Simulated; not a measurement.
Br2 on a (110) slab of CdTe (F-43m (No. 216)), 3 planes, outer planes CdTe (top) and CdTe (bottom), 1 a cell of 60.1 Å², relaxed and still whole (its atoms last):

```
CELL_PARAMETERS angstrom
9.21587 0.00000 0.00000
0.00000 6.51660 0.00000
0.00000 0.00000 22.61193
ATOMIC_POSITIONS crystal
Cd 0.25000 0.50000 0.35380
Cd 0.75000 0.50000 0.35380
Te 0.50000 0.25000 0.35380
Te 0.00000 0.25000 0.35380
Cd 0.49247 0.06151 0.46573
Cd 0.99832 0.04931 0.46542
Te 0.74542 0.80204 0.44676
Te 0.24988 0.79615 0.44591
Cd 0.76630 0.47689 0.52695
Cd 0.24622 0.47896 0.52964
Te 0.00736 0.26764 0.57120
Te 0.51990 0.28046 0.57317
Br 0.26782 0.96081 0.67140
Br 0.39336 0.66372 0.62359
```

Level of theory: DFT PBE+D3(BJ), scalar-relativistic, plane waves, PAW. Cutoff 420 eV; k points 2×3×1 on the computed 14-atom cell (Γ-centred); Gaussian smearing, width 0.05 eV; no spin polarisation. A dipole correction removes the field between periodic images along c.

It binds with 0.83 eV a molecule against the clean slab and the free molecule (no zero-point or thermal terms); its shortest contact is Br–Cd 2.79 Å. Take first-order desorption with no barrier to adsorption, no reaction on the face and an assumed prefactor of 10^13 s⁻¹.

Question: How long does a molecule stay at 473 K?

Answer: τ = ν⁻¹·exp(E/k_BT) with k_BT = 0.0408 eV: E/k_BT = 20.4, so τ ≈ 7×10^-5 s. At about one hit a site a second (10⁻⁶ mbar) the coverage is near τ × 1 s⁻¹, so a layer needs roughly 1×10^-2 mbar.

Question: Where does its peak lie in a desorption experiment heated at 1 K/s?

Answer: The peak obeys E/(k_B·T_p²) = (ν/β)·exp(−E/k_BT_p). Solving gives T_p ≈ 299 K (E/k_BT_p = 32.2). An error of 0.1 eV in E moves it by about 36 K, and larger molecules have larger prefactors, which lowers it.

Question: Is this physisorption or chemisorption?

Answer: The tightest contact, Br–Cd 2.79 Å, is 1.06 times the sum of covalent radii, and deformation and lateral interaction add up to +0.28 eV. This is chemisorption.

The clean reference is an ideal cut relaxed in this small cell. Real faces with dangling bonds reconstruct or are passivated, and a lower clean face would weaken the binding, shorten τ and lower T_p.

The molecule may also break up before it leaves, which wasn't tried.

Wall-clock times, where recorded: PBE+D3(BJ) cell relaxation (2 atoms), 6.5 s; PBE+D3(BJ) single point (3 runs, 2 to 14 atoms), 2.7 to 28 s each; PBE+D3(BJ) relaxation (5 runs, 2 to 14 atoms), 9 s to 12 min each. They ran on 4 threads of Arm Neoverse V1 or Arm Neoverse V2. Launch command of the longest: `dft run input.yaml --threads 4 --pin off --max-ram 10240MiB --backend cpu --events-out ev --progress --plain --runs-dir out`. Each time covers all that its run computed. The hosts were shared with other jobs. The program was a development build.
